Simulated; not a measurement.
Energy ranking of PtI2 structures

Theory: DFT PBE, scalar-relativistic, plane waves, PAW. Settings: cutoff 420 eV, Γ-centred meshes no coarser than 0.19 Å⁻¹ for metals and 0.3 Å⁻¹ for insulators (2π included), Gaussian smearing.

All energies are static (0 K, no zero-point motion). Larger cells and other orderings weren't all tried, so the list isn't exhaustive. The k mesh leaves about 4 meV/atom of noise in metals. Weakly bound directions are ill-defined at this level, which has no dispersion term (PtI2 P2_1/c, PtI2 R-3m). Spin–orbit coupling is left out. No run is spin-polarised.

| # | started from | space group | atoms | V (Å³/atom) | ΔE (meV/atom) | gap on mesh (eV) |
| --- | --- | --- | --- | --- | --- | --- |
| 1 | database cell | P2_1/c (No. 14) | 12 | 38.4 | 0 | 1.26 |
| 2 | cadmium chloride type | R-3m (No. 166) | 3 | 30.7 | 269 | 0.00 |
| 3 | fluorite type | Fm-3m (No. 225) | 3 | 29.7 | 813 | 0.00 |
| 4 | cubic Laves (C15) type | Fd-3m (No. 227) | 6 | 31.3 | 1781 | 0.00 |

The lowest structure: Space group P2_1/c (No. 14), monoclinic, a = 7.212 Å, b = 9.233 Å, c = 7.122 Å, β = 103.4°. Pt has 4 I at 2.61–2.64 Å; I on Wyckoff site e (4 atoms of the primitive cell) is coordinated by 2 Pt at 2.64 Å; I on Wyckoff site e (4 atoms of the primitive cell) is coordinated by 2 Pt at 2.61–2.64 Å. Its energy against the elements is -0.150 eV/atom. Formation energies are uncorrected and refer to the lowest elemental structures computed at the same level.

Space group P2_1/c (No. 14). a = 7.212 Å, b = 9.233 Å, c = 7.122 Å, α = 90.00°, β = 103.40°, γ = 90.00°
```json
{"atom": "Pt", "site": "4e", "symmetry": "1", "x": "0.7887", "y": "0.3682", "z": "0.5008"}
{"atom": "I", "site": "4e", "symmetry": "1", "x": "0.5834", "y": "0.1827", "z": "0.2560"}
{"atom": "I", "site": "4e", "symmetry": "1", "x": "0.0150", "y": "0.0689", "z": "0.7742"}
```

The second: Space group R-3m (No. 166), trigonal, a = 4.099 Å, c = 18.971 Å. Pt has 6 I at 2.81 Å; I has 3 Pt at 2.81 Å.

Time and hardware: 8 of the runs behind this took 4.2 s to 3.4 min of wall time each (median 50 s), on 1 to 4 threads of Arm Neoverse V1 or Intel Xeon Platinum 8259CL (Skylake/Cascade Lake), where recorded. Launch command of the longest: `dft run input.yaml --threads 1 --pin off --max-ram 2560MiB --backend cpu --events-out ev --progress --plain --runs-dir out`. Some hosts were shared, so the times are rough. The program was a development build.
